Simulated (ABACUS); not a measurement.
Runs of ABACUS 3.10.1 on Li2S. It takes space group Fm-3m (No. 225, cubic). Conventional cell: a = 5.689 Å, b = 5.689 Å, c = 5.689 Å, α = 90.00°, β = 90.00°, γ = 90.00°. Around S (site symmetry m-3m) lie 8 Li at 2.46 Å. Li (site symmetry -43m) is surrounded by 4 S at 2.46 Å. 

```tsv
task	potentials or basis	cell	gap on the mesh (eV)	pressure (GPa)	V0 of scaled cells (Å³/atom)	B0 (GPa)
equation of state	PseudoDojo NC SR 0.4.1 PBE standard, TZDP LCAO (the cutoffs set its grid)	as given	-	-	15.51	41
single point	PseudoDojo NC SR 0.4.1 PBE standard, DZP LCAO (the cutoffs set its grid)	as given	4.16	(c)	-	-
single point	PseudoDojo NC SR 0.4.1 PBE standard, DZP LCAO (the cutoffs set its grid)	atoms moved at random, drawn with an rms of 0.05 Å	4.07	1.3	-	-
equation of state	PseudoDojo NC SR 0.4.1 PBE standard, DZP LCAO (the cutoffs set its grid)	as given	-	-	(a)	38
single point	PseudoDojo NC SR 0.4.1 PBE standard, TZDP LCAO (the cutoffs set its grid)	as given	3.41	(b)	-	-
```

Alike in all rows: level PBE; no spin polarisation; k mesh 8 × 8 × 8; cutoff (eV) 1361; smearing fermi-dirac 0.05 eV.

Fill in the values left out.

(a) 15.80; (b) 0.5; (c) 1.2.

Caveats: the atomic orbitals were generated for these runs and aren't a published set; the basis of atomic orbitals isn't converged, which shifts pressures, moduli and gaps.

A k mesh can miss the band edges.

Wall-clock times with 3 atoms in the input: PBE single point (3 runs), 3.1 to 9.4 s each; PBE equation of state (2 runs), 22 to 55 s each. They ran on 4 MPI ranks of Intel Xeon Platinum 8581C (Emerald Rapids). Launch command: `OMP_NUM_THREADS=1 mpirun -np 4 abacus > log`. Each time covers all that its run computed. The hosts were shared, so the times are rough.
